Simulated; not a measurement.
# KRuN (Cm): convergence with k mesh

Aim: find how far k mesh must go before the results for KRuN settle, at PBE. This setting moves, with any that are tied to it; all else stays.

Program: an electronic-structure code. These are calculated values, not measurements. Logs are shortened: lines on timing, memory, paths and dates and some standing lists are left out, and cuts for length are marked.

**1. The crystal as given**

The structure is monoclinic, space group Cm (No. 8). Conventional cell: a = 5.682 Å, b = 3.291 Å, c = 5.914 Å, α = 90.00°, β = 108.65°, γ = 90.00°. Ru (site symmetry m) is surrounded by 3 N at 1.95 Å. K (site symmetry m) is surrounded by 4 N at 2.97 to 3.31 Å and 6 K at 3.28 to 3.29 Å and 3 Ru at 3.32 Å. N (site symmetry m) is surrounded by 3 Ru at 1.95 Å.

The cell comes from a database or a generator and needn't be the stable form of this composition.

**2. With k mesh 3 × 3 × 2**

input.yaml reads:

```yaml
crystal:
  lattice:
    - [2.8411024619, -1.6455321026, 0.0]
    - [2.8411024619, 1.6455321026, 0.0]
    - [-1.8915224924, 0.0, 5.6028914484]
  atoms:
    - { symbol: Ru, position: [0.422942, 0.422942, 0.545488] }
    - { symbol: K, position: [0.927712, 0.927712, 0.059183] }
    - { symbol: "N", position: [0.731345, 0.731345, 0.468328] }
hamiltonian:
  xc: pbe
  pseudopotentials: { kind: paw }
kpoints:
  mp_grid: { grid: [3, 3, 2] }
scf:
  occupations: { method: gaussian, width: 0.1 }
output:
  forces: true
  stress: true
  eigenvalues: true
```

Potentials or basis: built-in PAW.

Launch:

```sh
$ dft run input.yaml --threads 2 --pin off --max-ram 5632MiB --backend cpu --events-out ev --progress --plain --runs-dir out
```

Run time: 0.96 s. Hardware: 2 threads of Arm Neoverse V1, shared host; peak memory 0.29 GiB.

Results:

| Item | Value |
| --- | --- |
| Free energy | -7799.9271 eV |
| Pressure | -1.6 GPa |
| Largest force | 0.514 eV/Å |
| Band gap on the k mesh | 0.80 eV, indirect (least direct gap 1.25 eV) |

**3. With k mesh 4 × 4 × 2**

Edit input.yaml of step 2 so:

```diff
@@ -13,3 +13,3 @@
 kpoints:
-  mp_grid: { grid: [3, 3, 2] }
+  mp_grid: { grid: [4, 4, 2] }
 scf:
```

Potentials or basis: built-in PAW.

Launch:

```sh
$ dft run input.yaml --threads 2 --pin off --max-ram 5632MiB --backend cpu --events-out ev --progress --plain --runs-dir out
```

It took 1.1 s on 2 threads of Arm Neoverse V1, shared host; peak memory 0.3 GiB.

Results:

* Free energy: -7799.9913 eV
* Pressure: -1.2 GPa
* Largest force: 0.435 eV/Å
* Band gap on the k mesh: 0.88 eV, indirect (least direct gap 1.65 eV)

**4. With k mesh 5 × 5 × 3**

Edit input.yaml of step 3 so:

```diff
@@ -13,3 +13,3 @@
 kpoints:
-  mp_grid: { grid: [4, 4, 2] }
+  mp_grid: { grid: [5, 5, 3] }
 scf:
```

Launch:

```sh
$ dft run input.yaml --threads 2 --pin off --max-ram 5632MiB --backend cpu --events-out ev --progress --plain --runs-dir out
```

Run time: 1.5 s. Hardware: 2 threads of Arm Neoverse V1, shared host; peak memory 0.31 GiB.

Results:

| Property | Result |
| --- | --- |
| Free energy | -7799.9097 eV |
| Pressure | -1.1 GPa |
| Largest force | 0.066 eV/Å |
| Band gap on the k mesh | 0.75 eV, indirect (least direct gap 1.01 eV) |

**5. With k mesh 7 × 7 × 4**

Edit input.yaml of step 4 so:

```diff
@@ -13,3 +13,3 @@
 kpoints:
-  mp_grid: { grid: [5, 5, 3] }
+  mp_grid: { grid: [7, 7, 4] }
 scf:
```

Launch:

```sh
$ dft run input.yaml --threads 2 --pin off --max-ram 5632MiB --backend cpu --events-out ev --progress --plain --runs-dir out
```

Run time: 3.2 s. Hardware: 2 threads of Arm Neoverse V1, shared host; peak memory 0.36 GiB.

What came out:

```
Free energy            : -7799.9351 eV
Pressure               : -1.1 GPa
Largest force          : 0.165 eV/Å
Band gap on the k mesh : 0.76 eV, indirect (least direct gap 1.23 eV)
```

**6. With k mesh 8 × 8 × 5**

Edit input.yaml of step 5 so:

```diff
@@ -13,3 +13,3 @@
 kpoints:
-  mp_grid: { grid: [7, 7, 4] }
+  mp_grid: { grid: [8, 8, 5] }
 scf:
```

Potentials or basis: built-in PAW.

Launch:

```sh
$ dft run input.yaml --threads 2 --pin off --max-ram 5632MiB --backend cpu --events-out ev --progress --plain --runs-dir out
```

It took 4.5 s on 2 threads of Arm Neoverse V1, shared host; peak memory 0.39 GiB.

The run converged. Its results:

```
Free energy            : -7799.9353 eV
Pressure               : -1.1 GPa
Largest force          : 0.131 eV/Å
Band gap on the k mesh : 0.69 eV, indirect (least direct gap 1.22 eV)
```

**7. With k mesh 11 × 11 × 6**

Edit input.yaml of step 6 so:

```diff
@@ -13,3 +13,3 @@
 kpoints:
-  mp_grid: { grid: [8, 8, 5] }
+  mp_grid: { grid: [11, 11, 6] }
 scf:
```

Launch:

```sh
$ dft run input.yaml --threads 2 --pin off --max-ram 5632MiB --backend cpu --events-out ev --progress --plain --runs-dir out
```

It took 9.3 s on 2 threads of Arm Neoverse V1, shared host; peak memory 0.47 GiB.

It converged, with:

- Free energy: -7799.9363 eV
- Pressure: -1.1 GPa
- Largest force: 0.153 eV/Å
- Band gap on the k mesh: 0.58 eV, indirect (least direct gap 1.22 eV)

**8. With k mesh 13 × 13 × 7**

Edit input.yaml of step 7 so:

```diff
@@ -13,3 +13,3 @@
 kpoints:
-  mp_grid: { grid: [11, 11, 6] }
+  mp_grid: { grid: [13, 13, 7] }
 scf:
```

Launch:

```sh
$ dft run input.yaml --threads 2 --pin off --max-ram 5632MiB --backend cpu --events-out ev --progress --plain --runs-dir out
```

Run time: 14 s. Hardware: 2 threads of Arm Neoverse V1, shared host; peak memory 0.57 GiB.

It converged, with:

| Item | Value |
| --- | --- |
| Free energy | -7799.9359 eV |
| Pressure | -1.1 GPa |
| Largest force | 0.151 eV/Å |
| Band gap on the k mesh | 0.64 eV, indirect (least direct gap 1.11 eV) |

**9. With k mesh 15 × 15 × 8**

Edit input.yaml of step 8 so:

```diff
@@ -13,3 +13,3 @@
 kpoints:
-  mp_grid: { grid: [13, 13, 7] }
+  mp_grid: { grid: [15, 15, 8] }
 scf:
```

Potentials or basis: built-in PAW.

Launch:

```sh
$ dft run input.yaml --threads 2 --pin off --max-ram 5632MiB --backend cpu --events-out ev --progress --plain --runs-dir out
```

Standard output:

```text
Warning: RAYON_NUM_THREADS=2 ignored (pool sized by the plan → 2); use --threads N
Engine: dft, aarch64-unknown-linux-gnu
Pseudopotentials: kind: paw
Pseudopotential: Ru, paw, valence charge 16, recommended cutoff 420 eV (normal), Ru.paw
Pseudopotential: K, paw, valence charge 9, recommended cutoff 420 eV (normal), K.paw
Pseudopotential: N, paw, valence charge 5, recommended cutoff 420 eV (normal), N.paw
Functional definition: PBE
  parameter kappa = 0.804
  parameter beta = 0.06672455060314922
  exchange = pbe_x(kappa = kappa, mu = beta*pi^2/3)
  correlation = pbe_c(beta = beta)
Crystal: 3 atoms, lattice volume = 52.388 Å³
Basis set: ecut = 420 eV, 1051 PW (Γ), exchange–correlation on 48×48×80 points (8 copies of the dense FFT grid, shifted against one another)
Bands: 19, of which v1, the nominal top of the filled ones, is band 15 counted from 1 (14 counted from 0)
Symmetry: 2 space group operations
Space group: Cm (ITA 8), of the structure as read, at distance tolerance 3.7e-5 Å
k-points: 488 of 1800 (time reversal used)
Non-local potential: Ru, projectors of the file, l = 0: 3, l = 1: 2, l = 2: 2, l = 3: 1
Non-local potential: K, projectors of the file, l = 0: 3, l = 1: 2, l = 2: 2
Non-local potential: N, projectors of the file, l = 0: 2, l = 1: 2, l = 2: 1
PAW form: soft (Blöchl's): semilocal exchange-correlation on the pseudo side does not see the compensation charge
PAW one-centre angular grid: Ru, 590 points (default); XC on 64 Gauss nodes
PAW one-centre angular grid: K, 110 points (default); XC on 64 Gauss nodes
PAW one-centre angular grid: N, 110 points (default); XC on 64 Gauss nodes
Initial density: superposition of atomic densities (neutral atoms: chi_scale 0, normalization atom), corrected by the library's trained network
Initial wavefunctions: pseudopotential atomic-orbital guess
Functional: x = pbe(κ = 0.804, μ = 0.2195149727645171), c = pbe(β = 0.06672455060314922)
SCF iter   1: F=—  HF=-7799.941246 eV  |F-HF|=—  |Δ(HF+E_count)|=         —  Δρ=8.11e-3  dr2=3.59e-2  ethr=1.77e-3  ⟨swp⟩=5.5  Hψ=45129  notcnv=0
preconditioner: auto → none  [insulator: Δε(μ)=0.582 eV  Ē_g=10.630 eV  σ=0.100 eV  W_gap=1.00  n_scr=16 (ndim 8)  ℏωp=22.9 eV  f_vac=0.003  D(μ)=0.00/eV (n_scr^D=0)  ε∞_Penn≈5.7]
SCF iter   2: F=—  HF=-7799.936487 eV  |F-HF|=—  |Δ(HF+E_count)|=   4.76e-3  Δρ=3.46e-3  dr2=6.45e-3  ethr=1.20e-4  ⟨swp⟩=2.0  Hψ=16154  notcnv=0
SCF iter   3: F=—  HF=-7799.936183 eV  |F-HF|=—  |Δ(HF+E_count)|=   3.03e-4  Δρ=1.53e-3  dr2=2.08e-3  ethr=2.15e-5  ⟨swp⟩=2.1  Hψ=14005  notcnv=0
SCF iter   4: F=—  HF=-7799.935876 eV  |F-HF|=—  |Δ(HF+E_count)|=   3.07e-4  Δρ=5.04e-4  dr2=6.82e-5  ethr=6.93e-6  ⟨swp⟩=2.0  Hψ=13106  notcnv=0
SCF iter   5: F=—  HF=-7799.935915 eV  |F-HF|=—  |Δ(HF+E_count)|=   3.90e-5  Δρ=6.74e-5  dr2=1.41e-6  ethr=2.27e-7  ⟨swp⟩=2.1  Hψ=15875  notcnv=0
SCF iter   6: F=—  HF=-7799.935916 eV  |F-HF|=—  |Δ(HF+E_count)|=   9.35e-7  Δρ=1.55e-5  dr2=1.11e-7  ethr=4.69e-9  ⟨swp⟩=2.2  Hψ=13048  notcnv=0
SCF iter   7: F=-7799.935916 eV  HF=-7799.935916 eV  |F-HF|=1.89e-9  |Δ(HF+E_count)|=  4.73e-10  Δρ=3.64e-6  dr2=3.55e-9  ethr=3.33e-10  ⟨swp⟩=4.0  Hψ=28251  notcnv=0
SCF 1 converged in 7 iterations: F = -7799.935916 eV  dr2 = 3.55e-9
SCF converged after 7 iterations
Free energy (F): -7799.935916 eV
Harris-Foulkes:  -7799.935916 eV  (|F-HF|=1.89e-9)
Internal energy: -7799.935916 eV  (E = F + TS)
E sigma→0 (E₀):  -7799.935916 eV
Entropy (-TS):   -0.000000 eV (-0.000 meV/atom)
Fermi energy:    11.179084 eV
--- Per-component energies (eV) ---
  E_band       = -294.483860
  E_kinetic    = 897.007887
  E_local      = -3025.918037  (includes V_loc(G=0)·N_el)
  E_nonlocal   = 403.586410
  E_hartree    = 1089.690353
  E_xc         = -384.280301
  E_vxc        = -478.440936  (∫ρ·V_xc dr)
  E_paw        = -4370.079963  (= ΣΔE_a)
  E_vpaw       = -270.099470  (= ΣTr[D̂ρ^β])
  E_aug_tail   = -0.000122  (compensation charges beyond the density's cutoff)
  E_ewald      = -2409.942142
  E_smearing   = -0.000000  (= −TS)
  E_closure    = -0.000000  (closes the sum)
  Σ components = -7799.935916   (vs F -7799.935916, Δ=0.00e0)
--- Forces (eV/Å), atoms counted from 1 ---
  atom   1  Ru     0.01837351     0.00000000    -0.14938009
  atom   2  K      0.00079562     0.00000000    -0.00110349
  atom   3  N     -0.01916923     0.00000000     0.15057695
  max |Σ_I F_I| component: 9.34e-5 eV/Å
--- Stress (GPa, compression-positive) ---
       -1.461451       0.000000       0.023246
        0.000000      -1.620743       0.000000
        0.023246       0.000000      -0.183925
  P = ⅓ Tr σ = -1.0887 GPa (-10.887 kbar)
--- Band table (eV; the first three rows and the last of 488) ---
  k-point 0: bands = ["-61.7313", "-31.9222", "-31.9119", "-31.3757", "-20.5440", "-4.7867", "-3.8065", "-3.5151", "-3.5102", "4.5019", "4.5143", "6.2602", "8.9122", "9.9454", "9.9638", "12.7446", "14.2976", "15.6940", "15.7138"]
  k-point 1: bands = ["-61.7313", "-31.9222", "-31.9119", "-31.3757", "-20.5438", "-4.8272", "-3.7570", "-3.5153", "-3.5103", "4.5029", "4.5153", "6.2167", "8.9855", "9.9512", "9.9695", "12.6980", "14.2499", "15.6690", "15.6898"]
  k-point 2: bands = ["-61.7313", "-31.9222", "-31.9119", "-31.3758", "-20.5432", "-4.9125", "-3.6498", "-3.5157", "-3.5107", "4.5051", "4.5175", "6.1168", "9.1629", "9.9651", "9.9833", "12.5706", "14.1596", "15.6112", "15.6340"]
  k-point 487: bands = ["-61.7210", "-32.0547", "-31.9612", "-31.3597", "-20.3377", "-4.7881", "-3.8640", "-3.7722", "-3.7009", "4.9710", "6.2332", "6.6892", "9.5579", "9.6804", "10.0242", "11.6739", "12.5633", "12.8927", "14.8345"]
```

Wall time 22 s (2 threads of Arm Neoverse V1, shared host); peak memory 0.71 GiB.

What came out:

```yaml
Free_energy: -7799.9359 eV
Pressure: -1.1 GPa
Largest_force: 0.152 eV/Å
Band_gap_on_the_k_mesh: 0.57 eV, indirect (least direct gap 1.02 eV)
```

**10. Summary**

```
     k mesh  energy less the tightest run, at zero smearing (meV/atom)  pressure (GPa)  largest force (eV/Å)  gap on the mesh (eV)  SCF cycles  CPU time (s)  peak memory (GiB)
  3 × 3 × 2                                                       2.94           -1.63                 0.514                 0.801           7           1.6               0.29
  4 × 4 × 2                                                     -18.45           -1.23                 0.435                 0.883           6           1.9                0.3
  5 × 5 × 3                                                       8.75           -1.08                 0.066                 0.754           7           2.8               0.31
  7 × 7 × 4                                                       0.28           -1.08                 0.165                 0.757           7             6               0.36
  8 × 8 × 5                                                       0.21           -1.09                 0.131                 0.690           7           8.5               0.39
11 × 11 × 6                                                      -0.12           -1.09                 0.153                 0.580           7            18               0.47
13 × 13 × 7                                                      -0.01           -1.09                 0.151                 0.641           7            27               0.57
15 × 15 × 8                                                       0.00           -1.09                 0.152                 0.567           7            43               0.71
```

Against the tightest run, the energy stays within 1 meV/atom from 7 × 7 × 4 on; the pressure stays within 0.1 GPa from 5 × 5 × 3 on; the largest force stays within 0.005 eV/Å from 11 × 11 × 6 on. Not settled before the last step: the gap on the mesh (to 0.01 eV). Meshes of other sizes hit other points, so gaps and Fermi surfaces needn't settle smoothly. The tightest run that finished is the yardstick and may itself not be fully converged.

Caveats: odd divisions of the mesh miss points on the zone boundary, where band edges often lie, so the gap on the mesh can be too wide.
